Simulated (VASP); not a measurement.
Set up this calculation in VASP 6.6.1, as the native input.

```yaml
Task: single point
Functional: LDA
Potentials_or_basis: VASP PAW LDA potentials, release 64 (Si)
Cutoff: 520 eV
k_mesh: 11 × 10 × 6
Occupations: gaussian, width 0.02 eV
Spin: no spin polarisation
Further_INCAR_settings: ALGO = Fast; EDIFF = 1e-06
```

The structure of Si lies in POSCAR:

```
Si
1.0
    0.0000000000      0.0000000000      2.4663543900
    2.6205428100      0.0000000000      0.0000000000
    0.0000000000      4.5389133000      0.0000000000
Si
2
Direct
    0.8650043700      0.0204068500      0.9092805900
    0.1349956300      0.4795931500      0.5907194100
```

This isn't the form of Si at room conditions, which is diamond.

The cell isn't the ideal one: all atoms moved at random, sigma 0.4 Å a component.

One way to write it, as run:

INCAR

```
PREC = Accurate
ENCUT = 520
EDIFF = 1E-6
ISMEAR = 0
SIGMA = 0.02
LREAL = False
LASPH = True
NELM = 60
ALGO = Fast
ISIF = 2
LWAVE = False
LCHARG = False
GGA = CA
```

KPOINTS

```
Automatic mesh
0
Gamma
  11 10 6
```

Potentials or basis: VASP PAW LDA potentials, release 64 (Si).

Run with:

```bash
$ cat potpaw_LDA.64/Si/POTCAR > POTCAR
$ mpirun -np 1 vasp_std > vasp.out
```

Results of the run:

```yaml
Pressure: 37.6 GPa
Largest_force: 7.719 eV/Å
Band_gap_on_the_k_mesh: none (metal or under the smearing width)
```

Caveat: the pressure on the cell as given is tens of GPa; forces of over 1 eV/Å show positions far from the minimum, so gaps and moduli don't describe the material at rest.

Wall time 25 s on 1 thread of Intel(R) Xeon(R) 6975P-C (Granite Rapids), on a shared host, peak memory 0.17 GiB.
